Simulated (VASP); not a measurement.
YSb:

```
Sb Y
1.0
     0.00000    3.09500    3.09500
     3.09500    0.00000    3.09500
     3.09500    3.09500    0.00000
Sb Y
1 1
Direct
  0.00000 0.00000 0.00000
  0.50000 0.50000 0.50000
```

```yaml
Program: VASP 6.6.1
Task: relaxation of cell and atoms
Functional: LDA
Potentials_or_basis: VASP PAW LDA potentials, release 64 (Sb, Y_sv)
Cutoff: 600 eV
k_mesh: 8 × 8 × 8
Occupations: fermi-dirac, width 0.05 eV
Spin: no spin polarisation
```

At the start: pressure -3.7 GPa; volume 29.65 Å³/atom.

Where does the relaxation end?

Over 3 steps the energy falls by 21.5 meV/atom and the volume is 27.90 Å³/atom (-5.9 %); space group Fm-3m (No. 225, to 0.05 Å).

Step by step:
| step | energy change (eV) | largest force (eV/Å) | pressure (GPa) | volume (Å³) |
| --- | --- | --- | --- | --- |
| 1 | 0.0000 | 0.0000 | -3.75 | 59.29 |
| 2 | -0.0219 | 0.0000 | 3.09 | 53.54 |
| 3 | -0.0429 | 0.0000 | 0.00 | 55.81 |

Final structure:
```
CELL_PARAMETERS angstrom
0.00000 3.03315 3.03315
3.03315 0.00000 3.03315
3.03315 3.03315 0.00000
ATOMIC_POSITIONS crystal
Sb 0.00000 0.00000 0.00000
Y 0.50000 0.50000 0.50000
```

The LDA cell relaxation behind this (2 atoms in its input) took 2.6 min of wall time on one MPI rank of Intel Xeon Platinum 8259CL (Skylake/Cascade Lake). Launch command: `mpirun -np 1 vasp_std > vasp.out`. The host was shared, so the time is rough.
